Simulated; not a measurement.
# B2O3: the cell at several levels of theory, part 3 of 3

Plane waves. The steps go on from the part before.

## (4) PBEsol: cell and atoms

Start: the result of step 2.

input.yaml reads:

```yaml
crystal:
  lattice:
    - [3.9351596898, -2.3343385697, 0.0]
    - [3.9351596898, 2.3343385697, 0.0]
    - [0.0, 0.0, 4.16880267]
  atoms:
    - { symbol: B, position: [0.3233030335, 0.0072980699, 0.4323575964] }
    - { symbol: B, position: [0.6766969665, 0.9927019301, 0.9323575964] }
    - { symbol: B, position: [0.0072980699, 0.3233030335, 0.9323575964] }
    - { symbol: B, position: [0.9927019301, 0.6766969665, 0.4323575964] }
    - { symbol: O, position: [0.2416310637, 0.7583689363, 0.4971211952] }
    - { symbol: O, position: [0.7583689363, 0.2416310637, 0.9971211952] }
    - { symbol: O, position: [0.659894118, 0.9186896086, 0.582780811] }
    - { symbol: O, position: [0.340105882, 0.0813103914, 0.082780811] }
    - { symbol: O, position: [0.9186896086, 0.659894118, 0.082780811] }
    - { symbol: O, position: [0.0813103914, 0.340105882, 0.582780811] }
kpoints:
  mp_grid: { grid: [6, 6, 6] }
hamiltonian:
  xc: pbesol
scf:
  occupations: { method: fermi_dirac, width: 0.02 }
relax:
  f_tol: 0.005
  cell: {}
```

Command:

```sh
$ dft run input.yaml --threads 4 --pin off --max-ram 6451MiB --backend cpu --events-out ev --progress --plain --runs-dir out
```

What it wrote:

```text
Warning: RAYON_NUM_THREADS=4 ignored (pool sized by the plan → 4); use --threads N
Engine: dft, x86_64-unknown-linux-gnu
Pseudopotentials: kind: paw
Pseudopotential: B, paw, valence charge 3, recommended cutoff 420 eV (normal), B.paw
Pseudopotential: O, paw, valence charge 6, recommended cutoff 420 eV (normal), O.paw
Functional definition: PBEsol
  exchange = pbesol_x
  correlation = pbesol_c
Crystal: 10 atoms, lattice volume = 76.589 Å³
Basis set: ecut = 420 eV, 1503 PW (Γ), exchange–correlation on 64×64×60 points (8 copies of the dense FFT grid, shifted against one another)
Bands: 34, of which v1, the nominal top of the filled ones, is band 24 counted from 1 (23 counted from 0)
Symmetry: 4 space group operations
Space group: Cmc21 (ITA 36), of the structure as read, at distance tolerance 4.2e-5 Å
k-points: 52 of 216 (time reversal used)
Non-local potential: B, projectors of the file, l = 0: 2, l = 1: 2, l = 2: 1
Non-local potential: O, projectors of the file, l = 0: 2, l = 1: 2, l = 2: 1
PAW form: soft (Blöchl's): semilocal exchange-correlation on the pseudo side does not see the compensation charge
PAW frozen core: B, regenerated for the run's functional, and the local potential with it (the file was generated under x = pbe(κ = 0.804, μ = 0.2195149727645171), c = pbe(β = 0.06672455060314922))
PAW frozen core: O, regenerated for the run's functional, and the local potential with it (the file was generated under x = pbe(κ = 0.804, μ = 0.2195149727645171), c = pbe(β = 0.06672455060314922))
PAW one-centre angular grid: B, 110 points (default); XC on 64 Gauss nodes
PAW one-centre angular grid: O, 110 points (default); XC on 64 Gauss nodes
Initial density: superposition of atomic densities (neutral atoms: chi_scale 0, normalization atom), corrected by the library's trained network
Initial wavefunctions: pseudopotential atomic-orbital guess
Functional: x = pbesol(κ = 0.804, μ = 0.12345679012345678), c = pbesol(β = 0.046)
SCF iter   1: F=—  HF=-3984.934201 eV  |F-HF|=—  |Δ(HF+E_count)|=         —  Δρ=1.06e-2  dr2=5.58e-2  ethr=1.77e-3  ⟨swp⟩=6.0  Hψ=8060  notcnv=0  defer=3
preconditioner: auto → Resta (q_TF=auto, 2.524 Å⁻¹)  ε∞=3.4  [insulator: Δε(μ)=8.160 eV  Ē_g=19.079 eV  σ=0.020 eV  W_gap=1.00  n_scr=20 (ndim 8)  ℏωp=29.4 eV  f_vac=0.052  D(μ)=0.00/eV (n_scr^D=0)  ε∞_Penn≈3.4]
SCF iter   2: F=—  HF=-3984.919041 eV  |F-HF|=—  |Δ(HF+E_count)|=   1.52e-2  Δρ=2.18e-3  dr2=2.37e-3  ethr=1.16e-4  ⟨swp⟩=2.6  Hψ=3628  notcnv=0  defer=194
SCF iter   3: F=—  HF=-3984.918947 eV  |F-HF|=—  |Δ(HF+E_count)|=   9.45e-5  Δρ=1.03e-3  dr2=5.80e-4  ethr=4.93e-6  ⟨swp⟩=2.1  Hψ=2362  notcnv=0  defer=194
SCF iter   4: F=—  HF=-3984.918931 eV  |F-HF|=—  |Δ(HF+E_count)|=   1.54e-5  Δρ=1.86e-4  dr2=1.75e-5  ethr=1.21e-6  ⟨swp⟩=2.3  Hψ=2581  notcnv=0  defer=194
SCF iter   5: F=—  HF=-3984.918931 eV  |F-HF|=—  |Δ(HF+E_count)|=   2.39e-7  Δρ=7.30e-5  dr2=3.02e-6  ethr=3.65e-8  ⟨swp⟩=2.0  Hψ=2684  notcnv=0  defer=194
SCF iter   6: F=—  HF=-3984.918932 eV  |F-HF|=—  |Δ(HF+E_count)|=   7.00e-7  Δρ=1.94e-5  dr2=2.58e-7  ethr=6.29e-9  ⟨swp⟩=2.2  Hψ=2329  notcnv=0  defer=194
SCF iter   7: F=-3984.918932 eV  HF=-3984.918932 eV  |F-HF|=6.15e-9  |Δ(HF+E_count)|=   1.57e-7  Δρ=2.91e-6  dr2=6.76e-9  ethr=2.08e-10  ⟨swp⟩=5.0  Hψ=5721  notcnv=0
SCF 1 converged in 7 iterations: F = -3984.918932 eV  dr2 = 6.76e-9
relax step   1: F+E_penalty+E_count = -3984.91893183 eV  Δ(F+E_penalty+E_count) = +0.000e0 eV  max|allowed force component| = 1.050e-1 eV/Å  Δτ_max = 0.0000 Å  P = -4.873 GPa  Ω = 76.589 Å³  (7 SCF iters, dr2 threshold 1.00e-7 eV, accepted)
Crystal: 10 atoms, lattice volume = 75.637 Å³
Basis set: ecut = 420 eV, 1487 PW (Γ), exchange–correlation on 64×64×60 points (8 copies of the dense FFT grid, shifted against one another)
Initial density: handed on by an earlier stage of this run
Initial wavefunctions: those handed on with the density
iter 1 solved again at ethr=8.85e-6 eV; its pass at ethr=3.10e-3 eV (dr2=4.25e-3 eV) is discarded
SCF iter   1: F=—  HF=-3984.945639 eV  |F-HF|=—  |Δ(HF+E_count)|=         —  Δρ=2.69e-3  dr2=3.92e-3  ethr=8.85e-6  ⟨swp⟩=2.6  Hψ=8414  notcnv=0
preconditioner: auto → Resta (q_TF=auto, 2.529 Å⁻¹)  ε∞=3.4  [insulator: Δε(μ)=8.355 eV  Ē_g=19.278 eV  σ=0.020 eV  W_gap=1.00  n_scr=20 (ndim 8)  ℏωp=29.6 eV  f_vac=0.044  D(μ)=0.00/eV (n_scr^D=0)  ε∞_Penn≈3.4]
SCF iter   2: F=—  HF=-3984.944583 eV  |F-HF|=—  |Δ(HF+E_count)|=   1.06e-3  Δρ=1.17e-3  dr2=7.36e-4  ethr=8.17e-6  ⟨swp⟩=2.4  Hψ=3260  notcnv=0
SCF iter   3: F=—  HF=-3984.944418 eV  |F-HF|=—  |Δ(HF+E_count)|=   1.64e-4  Δρ=3.93e-4  dr2=1.09e-4  ethr=1.53e-6  ⟨swp⟩=2.1  Hψ=2763  notcnv=0
SCF iter   4: F=—  HF=-3984.944409 eV  |F-HF|=—  |Δ(HF+E_count)|=   9.13e-6  Δρ=7.51e-5  dr2=2.99e-6  ethr=2.27e-7  ⟨swp⟩=3.0  Hψ=3024  notcnv=0
SCF iter   5: F=-3984.944412 eV  HF=-3984.944413 eV  |F-HF|=3.33e-7  |Δ(HF+E_count)|=   3.66e-6  Δρ=3.49e-5  dr2=6.15e-7  ethr=2.08e-9  ⟨swp⟩=5.0  Hψ=5555  notcnv=0
SCF 2 converged in 5 iterations: F = -3984.944412 eV  dr2 = 6.15e-7
relax step   2: F+E_penalty+E_count = -3984.94441241 eV  Δ(F+E_penalty+E_count) = -2.548e-2 eV  max|allowed force component| = 7.086e-2 eV/Å  Δτ_max = 0.0068 Å  P = -1.915 GPa  Ω = 75.637 Å³  energy of the carried Pulay correction = +6.454e-3 eV  (5 SCF iters, dr2 threshold 1.00e-6 eV, accepted)
Crystal: 10 atoms, lattice volume = 74.994 Å³
Basis set: ecut = 420 eV, 1467 PW (Γ), exchange–correlation on 64×64×60 points (8 copies of the dense FFT grid, shifted against one another)
iter 1 solved again at ethr=3.92e-6 eV; its pass at ethr=3.10e-3 eV (dr2=1.88e-3 eV) is discarded
SCF iter   1: F=—  HF=-3984.953336 eV  |F-HF|=—  |Δ(HF+E_count)|=         —  Δρ=1.81e-3  dr2=1.75e-3  ethr=3.92e-6  ⟨swp⟩=2.3  Hψ=8318  notcnv=0
preconditioner: auto → Resta (q_TF=auto, 2.533 Å⁻¹)  ε∞=3.4  [insulator: Δε(μ)=8.426 eV  Ē_g=19.370 eV  σ=0.020 eV  W_gap=1.00  n_scr=20 (ndim 8)  ℏωp=29.7 eV  f_vac=0.041  D(μ)=0.00/eV (n_scr^D=0)  ε∞_Penn≈3.4]
SCF iter   2: F=—  HF=-3984.952877 eV  |F-HF|=—  |Δ(HF+E_count)|=   4.59e-4  Δρ=8.24e-4  dr2=3.49e-4  ethr=3.66e-6  ⟨swp⟩=2.5  Hψ=2956  notcnv=0
SCF iter   3: F=—  HF=-3984.952799 eV  |F-HF|=—  |Δ(HF+E_count)|=   7.76e-5  Δρ=2.68e-4  dr2=4.90e-5  ethr=7.27e-7  ⟨swp⟩=2.0  Hψ=2832  notcnv=0
SCF iter   4: F=—  HF=-3984.952796 eV  |F-HF|=—  |Δ(HF+E_count)|=   3.21e-6  Δρ=5.30e-5  dr2=1.23e-6  ethr=1.02e-7  ⟨swp⟩=3.0  Hψ=3023  notcnv=0
SCF iter   5: F=-3984.952798 eV  HF=-3984.952798 eV  |F-HF|=9.85e-8  |Δ(HF+E_count)|=   1.73e-6  Δρ=2.03e-5  dr2=2.07e-7  ethr=2.08e-9  ⟨swp⟩=4.0  Hψ=5386  notcnv=0
SCF 3 converged in 5 iterations: F = -3984.952798 eV  dr2 = 2.07e-7
relax step   3: F+E_penalty+E_count = -3984.95279771 eV  Δ(F+E_penalty+E_count) = -8.385e-3 eV  max|allowed force component| = 2.490e-2 eV/Å  Δτ_max = 0.0050 Å  P = +0.090 GPa  Ω = 74.994 Å³  energy of the carried Pulay correction = +1.086e-2 eV  (5 SCF iters, dr2 threshold 1.00e-6 eV, accepted)
Crystal: 10 atoms, lattice volume = 74.978 Å³
iter 1 solved again at ethr=3.57e-8 eV; its pass at ethr=3.10e-3 eV (dr2=1.71e-5 eV) is discarded
SCF iter   1: F=—  HF=-3984.953013 eV  |F-HF|=—  |Δ(HF+E_count)|=         —  Δρ=2.28e-4  dr2=1.81e-5  ethr=3.57e-8  ⟨swp⟩=2.1  Hψ=7727  notcnv=0
preconditioner: auto → Resta (q_TF=auto, 2.533 Å⁻¹)  ε∞=3.4  [insulator: Δε(μ)=8.416 eV  Ē_g=19.365 eV  σ=0.020 eV  W_gap=1.00  n_scr=20 (ndim 8)  ℏωp=29.7 eV  f_vac=0.043  D(μ)=0.00/eV (n_scr^D=0)  ε∞_Penn≈3.4]
SCF iter   2: F=—  HF=-3984.953003 eV  |F-HF|=—  |Δ(HF+E_count)|=   1.01e-5  Δρ=1.15e-4  dr2=4.87e-6  ethr=3.57e-8  ⟨swp⟩=2.0  Hψ=2474  notcnv=0
SCF iter   3: F=—  HF=-3984.953001 eV  |F-HF|=—  |Δ(HF+E_count)|=   1.50e-6  Δρ=2.01e-5  dr2=1.89e-7  ethr=1.01e-8  ⟨swp⟩=2.2  Hψ=2590  notcnv=0
SCF iter   4: F=-3984.953001 eV  HF=-3984.953001 eV  |F-HF|=1.14e-9  |Δ(HF+E_count)|=   3.09e-8  Δρ=5.77e-6  dr2=2.12e-8  ethr=1.06e-10  ⟨swp⟩=5.0  Hψ=5888  notcnv=0
SCF 4 converged in 4 iterations: F = -3984.953001 eV  dr2 = 2.12e-8
relax step   4: F+E_penalty+E_count = -3984.95300135 eV  Δ(F+E_penalty+E_count) = -2.036e-4 eV  max|allowed force component| = 1.640e-2 eV/Å  Δτ_max = 0.0011 Å  P = +0.065 GPa  Ω = 74.978 Å³  energy of the carried Pulay correction = +1.097e-2 eV  (4 SCF iters, dr2 threshold 5.10e-8 eV, accepted)
Crystal: 10 atoms, lattice volume = 74.931 Å³
iter 1 solved again at ethr=2.98e-7 eV; its pass at ethr=3.10e-3 eV (dr2=1.43e-4 eV) is discarded
SCF iter   1: F=—  HF=-3984.953469 eV  |F-HF|=—  |Δ(HF+E_count)|=         —  Δρ=7.05e-4  dr2=1.53e-4  ethr=2.98e-7  ⟨swp⟩=2.1  Hψ=7490  notcnv=0
preconditioner: auto → Resta (q_TF=auto, 2.533 Å⁻¹)  ε∞=3.4  [insulator: Δε(μ)=8.422 eV  Ē_g=19.363 eV  σ=0.020 eV  W_gap=1.00  n_scr=20 (ndim 8)  ℏωp=29.7 eV  f_vac=0.042  D(μ)=0.00/eV (n_scr^D=0)  ε∞_Penn≈3.4]
SCF iter   2: F=—  HF=-3984.953431 eV  |F-HF|=—  |Δ(HF+E_count)|=   3.75e-5  Δρ=3.65e-4  dr2=4.27e-5  ethr=2.98e-7  ⟨swp⟩=1.1  Hψ=1812  notcnv=0
SCF iter   3: F=—  HF=-3984.953413 eV  |F-HF|=—  |Δ(HF+E_count)|=   1.82e-5  Δρ=5.66e-5  dr2=1.43e-6  ethr=8.89e-8  ⟨swp⟩=2.1  Hψ=2528  notcnv=0
SCF iter   4: F=—  HF=-3984.953414 eV  |F-HF|=—  |Δ(HF+E_count)|=   5.84e-7  Δρ=1.71e-5  dr2=1.56e-7  ethr=2.97e-9  ⟨swp⟩=2.0  Hψ=2807  notcnv=0
SCF iter   5: F=-3984.953414 eV  HF=-3984.953414 eV  |F-HF|=5.08e-9  |Δ(HF+E_count)|=   4.23e-8  Δρ=4.86e-6  dr2=1.64e-8  ethr=5.25e-11  ⟨swp⟩=5.0  Hψ=5840  notcnv=0
SCF 5 converged in 5 iterations: F = -3984.953414 eV  dr2 = 1.64e-8
relax step   5: F+E_penalty+E_count = -3984.95341362 eV  Δ(F+E_penalty+E_count) = -4.123e-4 eV  max|allowed force component| = 4.529e-3 eV/Å  Δτ_max = 0.0041 Å  P = -0.006 GPa  Ω = 74.931 Å³  energy of the carried Pulay correction = +1.129e-2 eV  (5 SCF iters, dr2 threshold 2.52e-8 eV, accepted)
Initial wavefunctions: pseudopotential atomic-orbital guess (no wavefunctions were taken with the density)
iter 1 solved again at ethr=6.59e-8 eV; its pass at ethr=3.10e-3 eV (dr2=3.16e-5 eV) is discarded
SCF iter   1: F=—  HF=-3984.943455 eV  |F-HF|=—  |Δ(HF+E_count)|=         —  Δρ=2.28e-4  dr2=5.36e-6  ethr=6.59e-8  ⟨swp⟩=3.4  Hψ=13384  notcnv=0
SCF iter   2: F=—  HF=-3984.943453 eV  |F-HF|=—  |Δ(HF+E_count)|=   2.77e-6  Δρ=1.10e-4  dr2=1.24e-6  ethr=1.12e-8  ⟨swp⟩=2.0  Hψ=2654  notcnv=0
SCF iter   3: F=—  HF=-3984.943457 eV  |F-HF|=—  |Δ(HF+E_count)|=   4.34e-6  Δρ=2.64e-5  dr2=7.06e-8  ethr=2.58e-9  ⟨swp⟩=2.2  Hψ=3028  notcnv=0
SCF iter   4: F=—  HF=-3984.943457 eV  |F-HF|=—  |Δ(HF+E_count)|=   9.93e-8  Δρ=1.85e-6  dr2=1.15e-9  ethr=1.47e-10  ⟨swp⟩=2.0  Hψ=2802  notcnv=0
SCF iter   5: F=—  HF=-3984.943457 eV  |F-HF|=—  |Δ(HF+E_count)|=  9.09e-10  Δρ=8.17e-7  dr2=3.36e-10  ethr=1.00e-12  ⟨swp⟩=5.0  Hψ=6554  notcnv=0
SCF iter   6: F=-3984.943457 eV  HF=-3984.943457 eV  |F-HF|=1.91e-11  |Δ(HF+E_count)|=  4.64e-11  Δρ=1.29e-7  dr2=1.08e-11  ethr=1.00e-12  ⟨swp⟩=5.0  Hψ=5765  notcnv=0
SCF 6 converged in 6 iterations: F = -3984.943457 eV  dr2 = 1.08e-11
relax step   6: F+E_penalty+E_count = -3984.94345707 eV  Δ(F+E_penalty+E_count) = +9.957e-3 eV  max|allowed force component| = 5.050e-3 eV/Å  Δτ_max = 0.0000 Å  P = -0.265 GPa  Ω = 74.931 Å³  stress off target by 3.00e-1 GPa  SCF on the basis re-selected at this cell (its energy is not comparable with the rows above)  (6 SCF iters)
basis re-selected at this cell: Δ(F+E_penalty+E_count) = +9.957e-3 eV, ΔP = -0.259 GPa vs the last step (what re-selecting the basis moved, of the pressure what is left beyond the Pulay correction that the steps carried, after the strain that the cell walked since its last selection, with what the two solves' SCF thresholds leave and, on support functions, any second-order correction that the steps lacked; it is no measure of the basis error at this ecutwfc). This SCF's stress stands 3.00e-1 GPa from its target on what of the cell is left free (relax.cell.stress_tol is 5.00e-2 GPa) and its largest allowed force component is 5.05e-3 eV/Å (relax.f_tol is 5.00e-3 eV/Å): not within both, so this SCF does not close the relaxation
Crystal: 10 atoms, lattice volume = 74.826 Å³
iter 1 solved again at ethr=1.51e-7 eV; its pass at ethr=3.10e-3 eV (dr2=7.25e-5 eV) is discarded
SCF iter   1: F=—  HF=-3984.944284 eV  |F-HF|=—  |Δ(HF+E_count)|=         —  Δρ=4.65e-4  dr2=7.19e-5  ethr=1.51e-7  ⟨swp⟩=2.0  Hψ=7758  notcnv=0
preconditioner: auto → Resta (q_TF=auto, 2.534 Å⁻¹)  ε∞=3.4  [insulator: Δε(μ)=8.436 eV  Ē_g=19.375 eV  σ=0.020 eV  W_gap=1.00  n_scr=20 (ndim 8)  ℏωp=29.7 eV  f_vac=0.041  D(μ)=0.00/eV (n_scr^D=0)  ε∞_Penn≈3.4]
SCF iter   2: F=—  HF=-3984.944262 eV  |F-HF|=—  |Δ(HF+E_count)|=   2.16e-5  Δρ=2.44e-4  dr2=1.80e-5  ethr=1.50e-7  ⟨swp⟩=2.0  Hψ=2700  notcnv=0
SCF iter   3: F=—  HF=-3984.944259 eV  |F-HF|=—  |Δ(HF+E_count)|=   3.77e-6  Δρ=5.33e-5  dr2=1.54e-6  ethr=3.76e-8  ⟨swp⟩=2.1  Hψ=3004  notcnv=0
SCF iter   4: F=-3984.944258 eV  HF=-3984.944258 eV  |F-HF|=4.79e-8  |Δ(HF+E_count)|=   2.62e-7  Δρ=1.22e-5  dr2=5.54e-8  ethr=4.68e-10  ⟨swp⟩=3.0  Hψ=7209  notcnv=0
SCF 7 converged in 4 iterations: F = -3984.944258 eV  dr2 = 5.54e-8
relax step   7: F+E_penalty+E_count = -3984.94425846 eV  Δ(F+E_penalty+E_count) = -8.014e-4 eV  max|allowed force component| = 1.310e-3 eV/Å  Δτ_max = 0.0020 Å  P = -0.016 GPa  Ω = 74.826 Å³  energy of the carried Pulay correction = +7.086e-4 eV  (4 SCF iters, dr2 threshold 2.25e-7 eV, accepted)
iter 1 solved again at ethr=6.53e-8 eV; its pass at ethr=3.10e-3 eV (dr2=3.14e-5 eV) is discarded
SCF iter   1: F=—  HF=-3984.943495 eV  |F-HF|=—  |Δ(HF+E_count)|=         —  Δρ=2.15e-5  dr2=8.80e-8  ethr=6.53e-8  ⟨swp⟩=3.5  Hψ=13358  notcnv=0
preconditioner: auto → Resta (q_TF=auto, 2.534 Å⁻¹)  ε∞=3.4  [insulator: Δε(μ)=8.435 eV  Ē_g=19.375 eV  σ=0.020 eV  W_gap=1.00  n_scr=20 (ndim 8)  ℏωp=29.7 eV  f_vac=0.041  D(μ)=0.00/eV (n_scr^D=0)  ε∞_Penn≈3.4]
SCF iter   2: F=—  HF=-3984.943490 eV  |F-HF|=—  |Δ(HF+E_count)|=   5.79e-6  Δρ=1.08e-5  dr2=2.92e-8  ethr=1.83e-10  ⟨swp⟩=2.0  Hψ=2825  notcnv=0
SCF iter   3: F=—  HF=-3984.943490 eV  |F-HF|=—  |Δ(HF+E_count)|=   3.16e-8  Δρ=3.06e-6  dr2=3.88e-9  ethr=6.08e-11  ⟨swp⟩=2.8  Hψ=2908  notcnv=0
SCF iter   4: F=—  HF=-3984.943490 eV  |F-HF|=—  |Δ(HF+E_count)|=   2.28e-9  Δρ=6.89e-7  dr2=2.30e-10  ethr=8.09e-12  ⟨swp⟩=2.0  Hψ=2787  notcnv=0
SCF iter   5: F=-3984.943490 eV  HF=-3984.943490 eV  |F-HF|=6.82e-12  |Δ(HF+E_count)|=  2.42e-10  Δρ=3.05e-7  dr2=4.33e-11  ethr=1.00e-12  ⟨swp⟩=4.7  Hψ=5794  notcnv=0
SCF 8 converged in 5 iterations: F = -3984.943490 eV  dr2 = 4.33e-11
relax step   8: F+E_penalty+E_count = -3984.94348961 eV  Δ(F+E_penalty+E_count) = +7.689e-4 eV  max|allowed force component| = 1.293e-3 eV/Å  Δτ_max = 0.0000 Å  P = -0.026 GPa  Ω = 74.826 Å³  stress off target by 3.88e-2 GPa  SCF on the basis re-selected at this cell (its energy is not comparable with the rows above)  (5 SCF iters)
basis re-selected at this cell: Δ(F+E_penalty+E_count) = +7.689e-4 eV, ΔP = -0.009 GPa vs the last step (what re-selecting the basis moved, of the pressure what is left beyond the Pulay correction that the steps carried, after the strain that the cell walked since its last selection, with what the two solves' SCF thresholds leave and, on support functions, any second-order correction that the steps lacked; it is no measure of the basis error at this ecutwfc). This SCF's stress stands 3.88e-2 GPa from its target on what of the cell is left free (relax.cell.stress_tol is 5.00e-2 GPa) and its largest allowed force component is 1.29e-3 eV/Å (relax.f_tol is 5.00e-3 eV/Å): within both
SCF converged after 5 iterations
Free energy (F): -3984.943490 eV
Harris-Foulkes:  -3984.943490 eV  (|F-HF|=6.82e-12)
Internal energy: -3984.943490 eV  (E = F + TS)
E sigma→0 (E₀):  -3984.943490 eV
Fermi energy:    10.052030 eV
--- Per-component energies (eV) ---
  E_band       = -112.328435
  E_kinetic    = 1261.475322
  E_local      = -2427.256768  (includes V_loc(G=0)·N_el)
  E_nonlocal   = 336.061731
  E_hartree    = 831.061377
  E_xc         = -563.933831
  E_vxc        = -712.183110  (∫ρ·V_xc dr)
  E_paw        = -1222.348422  (= ΣΔE_a)
  E_vpaw       = -232.563611  (= ΣTr[D̂ρ^β])
  E_aug_tail   = 0.015452  (compensation charges beyond the density's cutoff)
  E_ewald      = -2200.288923
  E_core_change = 0.270571  (= ΣΔE_core)
  E_smearing   = -0.000000  (= −TS)
  E_closure    = 0.000000  (closes the sum)
  Σ components = -3984.943490   (vs F -3984.943490, Δ=0.00e0)
--- Forces (eV/Å), atoms counted from 1 ---
  atom   1  B     -0.00023453     0.00058817     0.00019693
  atom   2  B      0.00023453    -0.00058817     0.00019693
  atom   3  B     -0.00023453    -0.00058817     0.00019693
  atom   4  B      0.00023453     0.00058817     0.00019693
  atom   5  O      0.00000000     0.00066778    -0.00037241
  atom   6  O      0.00000000    -0.00066778    -0.00037241
  atom   7  O      0.00129300    -0.00057569    -0.00001025
  atom   8  O     -0.00129300     0.00057569    -0.00001025
  atom   9  O      0.00129300     0.00057569    -0.00001025
  atom  10  O     -0.00129300    -0.00057569    -0.00001025
  max |Σ_I F_I| component: 1.90e-6 eV/Å
--- Stress (GPa, compression-positive) ---
       -0.019144       0.000000       0.000000
        0.000000      -0.019607       0.000000
        0.000000       0.000000      -0.038754
  P = ⅓ Tr σ = -0.0258 GPa (-0.258 kbar)
--- Relaxed structure (6 steps of the walk, 6 accepted, 2 SCFs on fresh bases) ---
  F+E_penalty+E_count = -3984.94348961 eV   max|allowed force component| = 1.293e-3 eV/Å   (the final SCF, on the basis selected at the relaxed cell)
  cell:  # Å, volume = 74.8262 Å³
    - [3.9131991998889153, -2.312289950766962, 0.0]
    - [3.9131991998889153, 2.312289950766962, 0.0]
    - [0.0, 0.0, 4.134751823283245]
  atoms:
    - { symbol: B, position: [0.32394863166989135, 0.00633894938059909, 0.43230707856200057] }
    - { symbol: B, position: [0.6760513683301086, 0.9936610506194008, 0.9323070785620006] }
    - { symbol: B, position: [0.00633894938059909, 0.32394863166989135, 0.9323070785620006] }
    - { symbol: B, position: [0.9936610506194008, 0.6760513683301086, 0.43230707856200057] }
    - { symbol: O, position: [0.24476713276420187, 0.7552328672357982, 0.49994933753825055] }
    - { symbol: O, position: [0.7552328672357982, 0.24476713276420187, 0.9999493375382505] }
    - { symbol: O, position: [0.6602876143015161, 0.9208423539429219, 0.581417257668874] }
    - { symbol: O, position: [0.33971238569848394, 0.07915764605707809, 0.08141725766887403] }
    - { symbol: O, position: [0.9208423539429219, 0.6602876143015161, 0.08141725766887403] }
    - { symbol: O, position: [0.07915764605707809, 0.33971238569848394, 0.581417257668874] }
```

Wall time 28 s (4 threads of AMD EPYC (Zen 3), shared host); peak memory 0.44 GiB.

The path of the relaxation:

```
step  energy change (meV/atom)  largest force (eV/Å)  pressure (GPa)  volume (Å³/atom)
   1                       0.0                0.1050           -4.87             7.659
   2                      -2.5                0.0709           -1.92             7.564
   3                      -3.4                0.0249            0.09             7.499
   4                      -3.4                0.0164            0.07             7.498
   5                      -3.4                0.0045           -0.01             7.493
   6                      -2.5                0.0050           -0.26             7.493
   7                      -2.5                0.0013           -0.02             7.483
   8                      -2.5                0.0013           -0.03             7.483
```

Steps 6, 8 solve the same cell on a plane-wave basis chosen anew, so the energy can jump there without a move.

The table lists every geometry solved, with passes on a fresh basis, whose energies don't compare exactly with the rows above.

|  | before | after | change |
| --- | --- | --- | --- |
| a (Å) | 7.870 | 7.826 | -0.56 % |
| b (Å) | 4.669 | 4.625 | -0.94 % |
| c (Å) | 4.169 | 4.135 | -0.82 % |
| volume (Å³/atom) | 7.659 | 7.483 | -2.30 % |
| shortest distance (Å) | 1.385 | 1.381 | -0.29 % |
| space group | Cmc2_1 | Cmc2_1 | same |

## (5) The cells side by side

This closing draws on all 3 parts.

| level | a (Å) | b (Å) | c (Å) | volume (Å³/atom) | space group | SCF geometries |
| --- | --- | --- | --- | --- | --- | --- |
| PBE | 7.870 | 4.669 | 4.169 | 7.659 | Cmc2_1 | 8 |
| r2SCAN | 7.808 | 4.617 | 4.132 | 7.448 | Cmc2_1 | 7 |
| PBEsol | 7.826 | 4.625 | 4.135 | 7.483 | Cmc2_1 | 8 |

What this shows: The first relaxation changed the volume by +2.6 % from the start. r2SCAN gives the smallest cell and PBE the largest; they differ by 2.8 % in volume, a mean of 0.9 % in length.
